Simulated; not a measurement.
The system is ZnS.

```
CELL_PARAMETERS angstrom
0.00000 2.70200 2.70200
2.70200 0.00000 2.70200
2.70200 2.70200 0.00000
ATOMIC_POSITIONS crystal
Zn 0.75000 0.75000 0.75000
S 0.00000 0.00000 0.00000
```

Program: an electronic-structure code. Alike in all runs: task band structure; potentials or basis all-electron LAPW, scalar-relativistic; no spin polarisation; cell as given; k mesh 9 × 9 × 9; smearing fermi-dirac 0.05 eV; basis error allowed 0.001 eV/atom.

Question: Order these runs on this cell by their pressure, lowest first.
A. level BLYP; cutoff (eV) 281
B. level r2SCAN; cutoff (eV) 280
C. level revPBE; cutoff (eV) 280

Answer: B (-0.6 GPa), C (3.5 GPa), A (5.4 GPa).

Runs at the PBE level aren't shown here.

Cost: 3 timed runs behind this (inputs of 2 atoms) took 13 to 15 s of wall time each, on one thread of Arm Neoverse V1 or Arm Neoverse V2. The hosts were shared, so the times are rough. The program was a development build.
